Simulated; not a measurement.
# InPt: the effect of strain

Crystal: InPt.

```
Pt In
1.0
     1.58244    0.91362    4.28535
    -1.58244    0.91362    4.28535
     0.00000   -1.82725    4.28535
Pt In
1 1
Cartesian
  0.0000 0.0000 0.0000
  0.0000 0.0000 6.4280
```

The cell comes from a database or a generator and needn't be the stable form of this composition.

The cell isn't the ideal one: strained by -1 %.

Alike in all runs:

| Item | Value |
| --- | --- |
| Program | unnamed code |
| Task | relaxation of the atoms |
| Functional | PBE |
| Potentials or basis | built-in PAW |
| Cutoff | 420 eV (not typed: the program's choice for these potentials) |
| k mesh | 10 × 10 × 10 |
| Occupations | fermi-dirac, width 0.05 eV |
| Spin | no spin polarisation |

Each run relaxes the cell or the atoms first.

**Question.** One run gave: pressure -3.3 GPa. Which strain did it use?
A. 0.02
B. -0.01
C. 0.01

**Answer.** A.

```tsv
strain	pressure (GPa)
-0.01	1.3
0.01	-1.9
0.02	-3.3
```

Caveats: the relaxation stopped at its first step, so nothing moved; the thresholds are loose for stress.

Timing: 3 timed runs behind this (PBE relaxation; inputs of 2 atoms) took 2.1 to 2.5 s of wall time each, on 2 threads of Arm Neoverse V2. Launch command: `dft run input.yaml --threads 2 --pin off --max-ram 5632MiB --backend cpu --events-out ev --progress --plain --runs-dir out`. The hosts were shared with other jobs. The program was a development build.
